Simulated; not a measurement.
The system is WN2.

```xyz
6
Lattice="2.9226 0.0000 0.0000 -1.4613 2.5310 0.0000 0.0000 0.0000 7.7614" Properties=species:S:1:pos:R:3 pbc="T T T"
W     1.4613    0.8437    1.9403
W     0.0000    1.6873    5.8210
N     0.0000    0.0000    4.5824
N     0.0000    0.0000    3.1790
N     0.0000    0.0000    0.7017
N     0.0000    0.0000    7.0597
```

The cell comes from a database or a generator and needn't be the stable form of this composition.

```yaml
Program: an electronic-structure code
Task: single point
Functional: PBE
Potentials_or_basis: built-in PAW
Cutoff: "420 eV (not typed: the program's choice for these potentials)"
k_mesh: 10 × 10 × 4
Occupations: fermi-dirac, width 0.05 eV
Spin: no spin polarisation
```

On this cell: pressure 3.4 GPa; largest force 0.053 eV/Å; band gap on the k mesh 1.55 eV, indirect (least direct gap 1.89 eV).

The same run follows on a disturbed copy (atoms moved at random, drawn with an rms of 0.05 Å):

```
CELL_PARAMETERS angstrom
2.92256 0.00000 0.00000
-1.46128 2.53101 0.00000
0.00000 0.00000 7.76140
ATOMIC_POSITIONS crystal
W 0.66896 0.34028 0.25134
W 0.34090 0.67929 0.74928
N 0.97181 0.97016 0.59523
N 0.01387 0.99383 0.40954
N 0.98598 0.99333 0.09283
N 0.99294 0.98238 0.90911
```

Q: What changes?

A: The energy moves by +40.8 meV/atom; pressure 5.3 GPa; largest force 2.850 eV/Å; band gap on the k mesh 1.30 eV, indirect (least direct gap 1.63 eV).

Forces in eV/Å, atoms in the order of the input:
```
W    0.341 -0.866 -0.040
W   -0.672 -2.491  1.210
N    1.097  1.731 -1.955
N   -1.037  0.165  0.939
N    0.466  0.345 -0.801
N   -0.196  1.115  0.648
```

Stress tensor (GPa, compression positive):
```
 6.88  0.48 -3.58
 0.48  4.77 -1.06
-3.58 -1.06  4.19
```

Caveats: spin-orbit coupling is left out, which moves the levels of the heavy elements.

A k mesh can miss the band edges.

Timing: of two timed runs behind this (PBE single point; inputs of 6 atoms), the shorter needed 1.6 s of wall time and the longer 6.8 s, on 2 threads of Intel Xeon 6975P-C (Granite Rapids). Launch command: `dft run input.yaml --threads 2 --pin off --max-ram 5120MiB --backend cpu --events-out ev --progress --plain --runs-dir out`. The hosts were shared with other jobs. The program was a development build.
